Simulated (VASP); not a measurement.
# GePt2 (P-62m) in VASP: further runs

Runs on GePt2. Level: PBE. Tasks: single point, relaxation of cell and atoms.

Everything below comes from runs of VASP 6.6.1. Logs are shortened: lines on timing, memory, paths and dates and some standing lists are left out, and cuts for length are marked.

**1. The crystal as given**

Symmetry: P-62m, No. 189, hexagonal system. The conventional cell has a = 6.815 Å, b = 6.815 Å, c = 3.548 Å, α = 90.00°, β = 90.00°, γ = 120.00°. Ge (site symmetry -6) is surrounded by 9 Pt at 2.46 to 2.78 Å. Ge (site symmetry -62m) has 9 Pt at 2.57 to 2.63 Å as nearest neighbours. Around Pt (site symmetry m2m) lie 5 Ge at 2.57 to 2.78 Å and 6 Pt at 2.91 to 2.92 Å. Around Pt (site symmetry m2m) lie 4 Ge at 2.46 to 2.63 Å.

The cell comes from a database or a generator and needn't be the stable form of this composition.

**2. Single point, PBE**

Input file INCAR:

```
SYSTEM = GePt2
PREC     = Accurate       ! precision mode
ENCUT    = 520            ! plane-wave cutoff, eV
EDIFF    = 1E-6           ! SCF threshold, eV
ISMEAR   = 0              ! smearing method
SIGMA    = 0.1            ! smearing width, eV
LREAL    = .False.        ! projectors in reciprocal space
LASPH    = .True.         ! aspherical terms in the spheres
NELM     = 100            ! most SCF steps
ALGO     = Fast           ! electronic algorithm
ISIF     = 2              ! what is computed and relaxed
LWAVE    = .False.        ! write WAVECAR
LCHARG   = .False.        ! write CHGCAR
GGA      = PE             ! functional
NBANDS   = 61             ! bands
```

Input file KPOINTS:

```
Automatic mesh
0
Gamma
  6 6 12
  0 0 0
```

Input file POSCAR:

```
GePt2
1.0
    6.8148714024      0.0000000000      0.0000000000
   -3.4074357012      5.9018517580      0.0000000000
    0.0000000000      0.0000000000      3.5484609570
Ge Pt
3 6
Direct
    0.6666666667      0.3333333333      0.0000000000
    0.3333333333      0.6666666667      0.0000000000
    0.0000000000      0.0000000000      0.5000000000
    0.6226308235      0.0000000000      0.5000000000
    0.3773691765      0.3773691765      0.5000000000
    0.0000000000      0.6226308235      0.5000000000
    0.0000000000      0.2844377546      0.0000000000
    0.7155622454      0.7155622454      0.0000000000
    0.2844377546      0.0000000000      0.0000000000
```

Potentials or basis: VASP PAW PBE potentials, release 64 (Ge_d, Pt).

Command:

```bash
$ cat potpaw_PBE.64/Ge_d/POTCAR potpaw_PBE.64/Pt/POTCAR > POTCAR
$ mpirun -np 1 vasp_std > vasp.out
```

OUTCAR:

```text
SYSTEM = GePt2
   PREC = Accurate
   ENCUT = 520
   EDIFF = 1E-6
   ISMEAR = 0
   LREAL = .False.
   LASPH = .True.
   NELM = 100
   ISIF = 2
   GGA = PE

 ion  position               nearest neighbor table
   1  0.667  0.333  0.000-   7 2.46   9 2.46   8 2.46   4 2.78   4 2.78   6 2.78   6 2.78   5 2.78
                             5 2.78
   2  0.333  0.667  0.000-   9 2.46   7 2.46   8 2.46   6 2.78   6 2.78   4 2.78   4 2.78   5 2.78
                             5 2.78
   3  0.000  0.000  0.500-   5 2.57   6 2.57   4 2.57   7 2.63   8 2.63   7 2.63   8 2.63   9 2.63
                             9 2.63
   4  0.623  0.000  0.500-   3 2.57   1 2.78   1 2.78   2 2.78   2 2.78   9 2.91   9 2.91   7 2.92
                             7 2.92   8 2.92   8 2.92
   5  0.377  0.377  0.500-   3 2.57   2 2.78   2 2.78   1 2.78   1 2.78   8 2.91   8 2.91   9 2.92
                             9 2.92   7 2.92   7 2.92
   6  0.000  0.623  0.500-   3 2.57   2 2.78   2 2.78   1 2.78   1 2.78   7 2.91   7 2.91   9 2.92
                             9 2.92   8 2.92   8 2.92
   7  0.000  0.284  0.000-   1 2.46   2 2.46   3 2.63   3 2.63   6 2.91   6 2.91   4 2.92   4 2.92
                             5 2.92   5 2.92   8 3.36   9 3.36
   8  0.716  0.716  0.000-   1 2.46   2 2.46   3 2.63   3 2.63   5 2.91   5 2.91   4 2.92   4 2.92
                             6 2.92   6 2.92   7 3.36   9 3.36
   9  0.284  0.000  0.000-   2 2.46   1 2.46   3 2.63   3 2.63   4 2.91   4 2.91   5 2.92   6 2.92
                             5 2.92   6 2.92   7 3.36   8 3.36

  LATTYP: Found a hexagonal cell.
 ALAT       =     6.8148714024
 C/A-ratio  =     0.5206937516

  Lattice vectors:

 A1 = (   6.8148714024,   0.0000000000,   0.0000000000)
 A2 = (  -3.4074357012,   5.9018517580,   0.0000000000)
 A3 = (   0.0000000000,   0.0000000000,   3.5484609570)

Analysis of symmetry for initial positions (statically):
=====================================================================
 Subroutine PRICEL returns:
 Original cell was already a primitive cell.

 Routine SETGRP: Setting up the symmetry group for a
 hexagonal supercell.

 Subroutine GETGRP returns: Found 12 space group operations
 (whereof 12 operations were pure point group operations)
 out of a pool of 24 trial point group operations.

The static configuration has the point symmetry D_3h.

Analysis of symmetry for dynamics (positions and initial velocities):
=====================================================================
 Subroutine PRICEL returns:
 Original cell was already a primitive cell.

 Routine SETGRP: Setting up the symmetry group for a
 hexagonal supercell.

 Subroutine GETGRP returns: Found 12 space group operations
 (whereof 12 operations were pure point group operations)
 out of a pool of 24 trial point group operations.

The dynamic configuration has the point symmetry D_3h.

 Subroutine INISYM returns: Found 12 space group operations
 (whereof 12 operations are pure point group operations),
 and found     1 'primitive' translations

----------------------------------------------------------------------------------------

                                     Primitive cell

  volume of cell :     142.7204

  direct lattice vectors                    reciprocal lattice vectors
     6.814871402  0.000000000  0.000000000     0.146737912  0.084719173  0.000000000
    -3.407435701  5.901851758  0.000000000     0.000000000  0.169438346  0.000000000
     0.000000000  0.000000000  3.548460957     0.000000000  0.000000000  0.281812316

  length of vectors
     6.814871402  6.814871402  3.548460957     0.169438346  0.169438346  0.281812316

  position of ions in fractional coordinates (direct lattice)
     0.666666667  0.333333333  0.000000000
     0.333333333  0.666666667  0.000000000
     0.000000000  0.000000000  0.500000000
     0.622630824  0.000000000  0.500000000
     0.377369176  0.377369176  0.500000000
     0.000000000  0.622630824  0.500000000
     0.000000000  0.284437755  0.000000000
     0.715562245  0.715562245  0.000000000
     0.284437755  0.000000000  0.000000000

  ion indices of the primitive-cell ions
   primitive index   ion index
                 1           1
                 2           2
                 3           3
                 4           4
                 5           5
                 6           6
                 7           7
                 8           8
                 9           9

----------------------------------------------------------------------------------------

 KPOINTS: Automatic mesh

Automatic generation of k-mesh.
 Grid dimensions read from file:
 generate k-points for:    6    6   12

 Generating k-lattice:

  Cartesian coordinates                     Fractional coordinates (reciprocal lattice)
     0.024456319  0.014119862  0.000000000     0.166666667  0.000000000  0.000000000
     0.000000000  0.028239724  0.000000000     0.000000000  0.166666667  0.000000000
     0.000000000  0.000000000  0.023484360     0.000000000  0.000000000  0.083333333

  Length of vectors
     0.028239724  0.028239724  0.023484360

  Shift w.r.t. Gamma in fractional coordinates (k-lattice)
     0.000000000  0.000000000  0.000000000

 Subroutine IBZKPT returns following result:
 ===========================================

 Found     49 irreducible k-points:

 Following reciprocal coordinates:
            Coordinates               Weight
  0.000000  0.000000  0.000000      1.000000
  0.166667 -0.000000  0.000000      6.000000
  0.333333 -0.000000  0.000000      6.000000
  0.500000 -0.000000  0.000000      3.000000
  0.166667  0.166667  0.000000      6.000000
  0.333333  0.166667  0.000000     12.000000
[... 16 lines left out ...]
  0.166667 -0.000000  0.250000     12.000000
  0.333333 -0.000000  0.250000     12.000000
 [... further k-points ...]
   k-points           NKPTS =     49   k-points in BZ     NKDIM =     49   number of bands    NBANDS=     61
   number of dos      NEDOS =    301   number of ions     NIONS =      9
   total plane-waves  NPLWV =  81648
   dimension x,y,z NGX =    54 NGY =   54 NGZ =   28
   dimension x,y,z NGXF=   108 NGYF=  108 NGZF=   56
   ions per type =               3   6
   NGX,Y,Z   is equivalent  to a cutoff of  13.17, 13.17, 13.12 a.u.
   NGXF,Y,Z  is equivalent  to a cutoff of  26.35, 26.35, 26.24 a.u.
 SYSTEM =  GePt2
   PREC   = accura    normal or accurate (medium, high low for compatibility)
   ISTART =      0    job   : 0-new  1-cont  2-samecut
   ICHARG =      2    charge: 1-file 2-atom 10-const
   ISPIN  =      1    spin polarized calculation?
   LNONCOLLINEAR =      F non collinear calculations
   LSORBIT =      F    spin-orbit coupling
   LASPH  =      T    aspherical Exc in radial PAW
   ENCUT  =  520.0 eV  38.22 Ry    6.18 a.u.  12.67 12.67  6.60*2*pi/ulx,y,z
   NELM   =    100;   NELMIN=  2; NELMDL= -5     # of ELM steps
   EDIFF  = 0.1E-05   stopping-criterion for ELM
   LREAL  =      F    real-space projection
   EDIFFG = 0.1E-04   stopping-criterion for IOM
   NSW    =      0    number of steps for IOM
   IBRION =     -1    ionic relax: 0-MD 1-quasi-New 2-CG
   NFREE  =      0    steps in history (QN), initial steepest desc. (CG)
   ISIF   =      2    stress and relaxation
   ISYM   =      2    0-nonsym 1-usesym 2-fastsym
   POTIM  = 0.5000    time-step for ionic-motion
   TEBEG  =    0.0;   TEEND  =   0.0 temperature during run
   PSTRESS=    0.0 pullay stress
   NELECT =     102.0000    total number of electrons
   NUPDOWN=      -1.0000    fix difference up-down
   EMIN   =  10.00;   EMAX   =-10.00  energy-range for DOS
   EFERMI =   0.00;   METHOD = LEGACY
   ISMEAR =     0;   SIGMA  =   0.10  broadening in eV -4-tet -1-fermi 0-gaus
   EFERMI_NEDOS =   21; number of points for ismear=-14 and -15
   IALGO  =     68    algorithm
   IMIX   =      4    mixing-type and parameters
     AMIX     =   0.40;   BMIX     =  1.00
     AMIX_MAG =   1.60;   BMIX_MAG =  1.00
  volume/ion in A,a.u.               =      15.86       107.01
  Fermi-wavevector in a.u.,A,eV,Ry     =   1.463680  2.765955 29.148577  2.142360
  Thomas-Fermi vector in A             =   2.579746
   LORBIT       =      0    0 simple, 1 ext, 2 COOP (PROOUT), +10 PAW based schemes
   GGA     = PE    functional components
   LHFCALC =     F    Hartree Fock is set to
   AEXX    =    0.0000 exact exchange contribution
   IVDW    =     0    specifies the selected vdW correction
   LEPSILON=     F    determine dielectric tensor
   LRPA    =     F    only Hartree local field effects (RPA)
 non-spin polarized calculation
 RMM-DIIS sequential band-by-band and
 Gauss-broadening in eV      SIGMA  =   0.10
  energy-cutoff  :      520.00
  volume of cell :      142.72
 maximum number of plane-waves:      3877
 NGX is ok and might be reduce to    54
   NGX = 25   NGY = 25   NGZ = 13

 number of electron     102.0000014 magnetization

 Free energy of the ion-electron system (eV)
  ---------------------------------------------------
  ext. energy  EPLUGINS =         0.00000000
  ---------------------------------------------------
  free energy    TOTEN  =       -53.23143830 eV

  energy without entropy =      -53.22431836  energy(sigma->0) =      -53.22787833

 E-fermi :   9.8208     XC(G=0): -12.8010

 val. band max:        9.8189304991   @ k =   0.0000   0.0000   0.2500
 cond. band min:       9.8217754289   @ k =   0.0000   0.0000   0.2500
 fundamental gap:      0.0028449298
 Fermi energy:         9.8207553005

 k-point     1 :       0.0000    0.0000    0.0000
  band No.  band energies     occupation
      1     -15.1449      2.00000
      2     -15.1341      2.00000
      3     -15.1341      2.00000
      4     -15.1291      2.00000
      5     -15.1248      2.00000
      6     -15.1129      2.00000
[... 53 lines left out ...]
     60      15.8795      0.00000
     61      16.0231      0.00000

 k-point     2 :       0.1667   -0.0000    0.0000
  band No.  band energies     occupation
      1     -15.1449      2.00000
      2     -15.1341      2.00000
      3     -15.1341      2.00000
      4     -15.1289      2.00000
      5     -15.1251      2.00000
      6     -15.1129      2.00000
[... 1406 lines left out ...]
      5     -15.1166      2.00000
      6     -15.1125      2.00000
[... 53 lines left out ...]
     60      15.7588      0.00000
     61      15.8829      0.00000

 [... further k-points ...]

------------------------ aborting loop because EDIFF is reached ----------------------------------------

  FORCE on cell =-STRESS in cart. coord.  units (eV):
  Direction    XX          YY          ZZ          XY          YZ          ZX
  --------------------------------------------------------------------------------------
  -------------------------------------------------------------------------------------
  Total       -0.0048947     -0.0048947     -0.1134505      0.0000000      0.0000000     -0.0000000
  in kB       -0.0549474     -0.0549474     -1.2735945      0.0000000      0.0000000     -0.0000000
  external PRESSURE =      -0.4611631 kB  Pullay stress =       0.0000000 kB

 VOLUME and BASIS-vectors are now :
 -----------------------------------------------------------------------------
  energy-cutoff  :      520.00
  volume of cell :      142.72
      direct lattice vectors                 reciprocal lattice vectors
     6.814871402  0.000000000  0.000000000     0.146737912  0.084719173  0.000000000
    -3.407435701  5.901851758  0.000000000     0.000000000  0.169438346  0.000000000
     0.000000000  0.000000000  3.548460957     0.000000000  0.000000000  0.281812316

 POSITION                                       TOTAL-FORCE (eV/Angst)
 -----------------------------------------------------------------------------------
      3.40744      1.96728      0.00000         0.000000     -0.000000     -0.000000
     -0.00000      3.93457      0.00000         0.000000     -0.000000     -0.000000
      0.00000      0.00000      1.77423         0.000000     -0.000000     -0.000000
      4.24315      0.00000      1.77423        -0.004744     -0.000000      0.000000
      1.28586      2.22718      1.77423         0.002372      0.004109      0.000000
     -2.12157      3.67467      1.77423         0.002372     -0.004109     -0.000000
     -0.96920      1.67871      0.00000         0.004975     -0.008617     -0.000000
      2.43823      4.22314      0.00000         0.004975      0.008617     -0.000000
      1.93841      0.00000      0.00000        -0.009950     -0.000000     -0.000000
 -----------------------------------------------------------------------------------
    total drift:                               -0.000002     -0.000003     -0.000000

  FREE ENERGIE OF THE ION-ELECTRON SYSTEM (eV)
  ---------------------------------------------------
  free  energy   TOTEN  =       -53.2314383037 eV

  energy  without entropy=      -53.2243183612  energy(sigma->0) =      -53.22787833
```

Run time: 4.8 min. Hardware: 1 thread of Intel Xeon 6975P-C (Granite Rapids), shared host; peak memory 0.48 GiB.

What came out:

- Free energy: -53.2314 eV
- Pressure: 0.0 GPa
- Largest force: 0.010 eV/Å
- Band gap on the k mesh: none (metal or under the smearing width)

Forces in eV/Å, atoms in the order of the input:
```
Ge   0.000  0.000  0.000
Ge   0.000  0.000  0.000
Ge   0.000  0.000  0.000
Pt  -0.005  0.000  0.000
Pt   0.002  0.004  0.000
Pt   0.002 -0.004  0.000
Pt   0.005 -0.009  0.000
Pt   0.005  0.009  0.000
Pt  -0.010  0.000  0.000
```

Spin-orbit coupling is left out, which matters for the levels of Pt.

**3. Single point, PBE**

Input file INCAR:

```
SYSTEM = GePt2
ALGO = Fast
EDIFF = 1E-7
ENCUT = 520
GGA = PE
ISIF = 2
ISMEAR = 0
LASPH = .True.
LCHARG = .False.
LREAL = .False.
LWAVE = .False.
NBANDS = 61
NELM = 100
PREC = Accurate
SIGMA = 0.1
```

Input file KPOINTS:

```
k-points
0
Gamma
  3 3 6
  0 0 0
```

Input file POSCAR:

```
GePt2
1.0
    6.8719189672      0.0000000000      0.0000000000
   -3.4359594836      5.9512563984      0.0000000000
    0.0000000000      0.0000000000      3.4856590653
Ge Pt
3 6
Direct
    0.6666666667      0.3333333333      0.0000000000
    0.3333333333      0.6666666667      0.0000000000
    0.0000000000      0.0000000000      0.5000000000
    0.6267752234      0.0000000000      0.5000000000
    0.3732247766      0.3732247766      0.5000000000
    0.0000000000      0.6267752234      0.5000000000
    0.0000000000      0.2892685261      0.0000000000
    0.7107314739      0.7107314739      0.0000000000
    0.2892685261      0.0000000000      0.0000000000
```

Potentials or basis: VASP PAW PBE potentials, release 64 (Ge_d, Pt).

Command:

```bash
$ cat potpaw_PBE.64/Ge_d/POTCAR potpaw_PBE.64/Pt/POTCAR > POTCAR
$ mpirun -np 1 vasp_std > vasp.out
```

Wall time 93 s (1 thread of Intel Xeon 6975P-C (Granite Rapids), shared host); peak memory 0.31 GiB.

Results (log left out):

| Quantity | Value |
| --- | --- |
| Free energy | -53.2895 eV |
| Pressure | 0.0 GPa |
| Largest force | 0.023 eV/Å |
| Band gap on the k mesh | none (metal or under the smearing width) |

Forces on the atoms (eV/Å):
```
Ge   0.000  0.000  0.000
Ge   0.000  0.000  0.000
Ge   0.000  0.000  0.000
Pt   0.015  0.000  0.000
Pt  -0.007 -0.013  0.000
Pt  -0.007  0.013  0.000
Pt  -0.011  0.019  0.000
Pt  -0.011 -0.019  0.000
Pt   0.023  0.000  0.000
```

Stress tensor (GPa, compression positive):
```
-0.07  0.00  0.00
 0.00 -0.07  0.00
 0.00  0.00  0.04
```

Levels at points of the mesh, in eV from the Fermi level:
```
           k point  band 47  band 48  band 49  band 50  band 51  band 52  band 53  band 54  band 55  band 56
(0.00, 0.00, 0.00)    -1.58    -1.53    -1.31    -1.31    -1.08    -0.85     0.80     1.90     4.95     4.97
(0.00, 0.00, 0.50)    -1.49    -0.68    -0.68     0.01     0.01     0.68     0.96     1.25     1.48     1.76
```

[end of part 1 of 2]
